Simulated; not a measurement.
**ScPd3: sound and stiffness along [100], [110] and [111]**

These are results of DFT PBEsol, scalar-relativistic, plane waves, PAW, not measurements. Plane waves to 420 eV; Γ-centred k mesh 10×10×10; Fermi-Dirac smearing of 0.15 eV. No spin polarisation.

Relaxed structure:
```cif
data_structure
_symmetry_space_group_name_H-M 'P 1'
_symmetry_Int_Tables_number 1
_cell_length_a 3.9431
_cell_length_b 3.9431
_cell_length_c 3.9431
_cell_angle_alpha 90.000
_cell_angle_beta 90.000
_cell_angle_gamma 90.000
_cell_volume 61.31
loop_
_atom_site_label
_atom_site_type_symbol
_atom_site_fract_x
_atom_site_fract_y
_atom_site_fract_z
_atom_site_occupancy
Sc1 Sc 0.00000 0.00000 0.00000 1
Pd1 Pd 0.00000 0.50000 0.50000 1
Pd2 Pd 0.50000 0.00000 0.50000 1
Pd3 Pd 0.50000 0.50000 0.00000 1
```

In a metal, frequencies and elastic constants depend on the k mesh and the smearing, soft modes and shear constants most.

With ions relaxed, on the cubic axes: C11 = 227.6, C12 = 138.9, C44 = 97.4 GPa. The density is 9.865 g/cm³.

**Question.** Is the crystal stable against strain, and how anisotropic is it?

**Answer.** Born's conditions hold: C11 + 2C12 = 505.4, C11 − C12 = 88.8 and C44 = 97.4 GPa are all positive. B = (C11 + 2C12)/3 = 168.5 GPa. The two shear moduli are C44 and C′ = (C11 − C12)/2 = 44.4 GPa, so Zener's ratio is A = C44/C′ = 2.19: the tetragonal shear C′ is the soft one, as in many fcc and bcc metals and zincblende crystals. The Cauchy pressure C12 − C44 is 41.4 GPa; it would vanish for pair forces between atoms on inversion centres at zero pressure, and a positive value is usual with metallic or many-body binding, and where atoms off inversion centres relax under shear, which lowers C44.

**Question.** Give the sound speeds along the three symmetry directions.

**Answer.** The Christoffel equation gives ρv² for each branch:
| direction | branch | ρv² | GPa | v (m/s) |
| --- | --- | --- | --- | --- |
| [100] | L | C11 | 227.6 | 4804 |
| [100] | T (×2) | C44 | 97.4 | 3143 |
| [110] | L | (C11 + C12 + 2C44)/2 | 280.7 | 5334 |
| [110] | T, u ∥ [001] | C44 | 97.4 | 3143 |
| [110] | T, u ∥ [1-10] | (C11 − C12)/2 | 44.4 | 2121 |
| [111] | L | (C11 + 2C12 + 4C44)/3 | 298.4 | 5499 |
| [111] | T (×2) | (C11 − C12 + C44)/3 | 62.1 | 2508 |

**Question.** How does Young's modulus depend on direction?

**Answer.** Inverting gives S11 = 8.169, S12 = -3.095, S44 = 10.264 TPa⁻¹. Along a unit vector (l, m, n), 1/E = S11 − 2(S11 − S12 − S44/2)(l²m² + m²n² + n²l²), where the last bracket is 0, 1/4 and 1/3 for [100], [110] and [111]: E = 122, 196 and 245 GPa. With A > 1 the body diagonal is stiffest. For a film on (001), the biaxial modulus is C11 + C12 − 2C12²/C11 = 197 GPa and the normal strain is −2C12/C11 = -1.22 times the in-plane one.

Cost: 2 runs of about 5.8 core-minutes in all, on Arm Neoverse V1 (shared hosts).